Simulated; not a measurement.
# CrBr$_{2}$: computed properties

Theory: DFT PBEsol, scalar-relativistic, plane waves, PAW.

Cutoff 420 eV; k points 12×12×6 on the computed 3-atom cell (Γ-centred); Gaussian smearing, width 0.02 eV; collinear spin from starting moments 3.79 0 0 μB.

The structure is relaxed at this level of theory with its symmetry kept. Whether it is the stable form of this composition wasn't checked.

```xyz
3
Lattice="3.5472 -1.7981 -0.0057 3.5472 1.7981 -0.0057 -0.6984 0.0000 6.4285" Properties=species:S:1:pos:R:3 pbc="T T T"
Cr    0.0000    0.0000    0.0000
Br    4.4707    0.0000    1.4741
Br    1.9252    0.0000    4.9429
```

**Question.** Formation energy from the elements' standard states (Br, Hg as crystals; uncorrected)?

**Answer.** -0.537 eV/atom.

**Question.** Kohn–Sham band gap?

**Answer.** 0.23 eV, indirect from M2 to (-0.122, 0.120, -0.500).

**Question.** Löwdin character of the top 1 eV of the valence band?

**Answer.** Cr 3d 77 %, Br 4p 19 %.

**Question.** Löwdin character of the lowest 1 eV of the conduction band?

**Answer.** Cr 3d 64 %, Br 4p 30 % (semilocal functionals without a Hubbard U place empty 3d levels too low).

**Question.** Electron masses at the edge by Cartesian direction of the standard setting (m_e; degenerate bands sorted by energy; no spin-orbit coupling)?

**Answer.** x: 1.4; y: 0.54; z: 1.2.

**Question.** Hole masses at the edge by Cartesian direction of the standard setting (m_e; degenerate bands sorted by energy; no spin-orbit coupling)?

**Answer.** x: 1.1; y: 19; z: 12.

**Question.** Bader charges (e)?

**Answer.** Cr (1 in the cell) 1.13, Br (2 in the cell) -0.56.

**Question.** Total moment?

**Answer.** 4.00 μB per cell.

**Question.** Site moments (μB; atoms counted from 1 over the whole cell)?

**Answer.** Cr (atom 1) 3.45.

Each cell of CrBr2 holds layers, and where no dispersion correction was added their binding is poorly described.

Only this magnetic start was tried.

Cost: 3 runs of about 10 core-minutes in all, on AMD EPYC (Zen 3) (shared hosts).